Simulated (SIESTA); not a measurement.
TeO2:

```
CELL_PARAMETERS angstrom
4.79600 0.00000 0.00000
0.00000 4.79600 0.00000
0.00000 0.00000 7.62600
ATOMIC_POSITIONS crystal
Te 0.52000 0.48000 0.75000
Te 0.98000 0.98000 0.50000
Te 0.48000 0.52000 0.25000
Te 0.02000 0.02000 0.00000
O 0.26800 0.14200 0.81800
O 0.35800 0.76800 0.06800
O 0.73200 0.85800 0.31800
O 0.64200 0.23200 0.56800
O 0.76800 0.35800 0.93200
O 0.85800 0.73200 0.68200
O 0.23200 0.64200 0.43200
O 0.14200 0.26800 0.18200
```

Base run:

```yaml
Program: SIESTA 5.4.2
Functional: PBEsol
Potentials_or_basis: PseudoDojo 0.4 standard (PBEsol files)
Basis: DZP (energy shift 0.003 Ry; two zetas on semicore shells)
Grid_cutoff: 800 Ry
Energy_shift: 0.003 Ry
k_mesh: 6 × 6 × 4
Occupations: fermi-dirac, width 0.05 eV
Spin: no spin polarisation
```

Its results: band gap on the k mesh 2.66 eV, indirect (least direct gap 2.69 eV); pressure 7.7 GPa; largest force 1.292 eV/Å.

Task: The run is repeated on the same cell with these changes: functional from PBEsol to LDA; potentials or basis from PseudoDojo 0.4 standard (PBEsol files) to PseudoDojo 0.4 standard (LDA files). What comes out?

Result: Band gap on the k mesh 2.66 eV, indirect (least direct gap 2.70 eV); pressure 4.0 GPa; largest force 1.194 eV/Å.

Caveats: spin-orbit coupling is left out, which moves the levels of the heavy elements; the basis of atomic orbitals isn't converged, which shifts pressures, moduli and gaps; forces of over 1 eV/Å show positions far from the minimum, so gaps and moduli don't describe the material at rest; the mesh misses the band edges, which the band path finds closer together (some runs).

Not every run made on this cell is shown here.

Wall times with 12 atoms in the input: LDA band structure, 3 min; PBEsol band structure, 3 min. They ran on one thread of Arm Neoverse V1. Launch command: `siesta TeO2.fdf > TeO2.out 2>&1`. Each time covers all that its run computed. The hosts were shared with other jobs, which can slow a run.
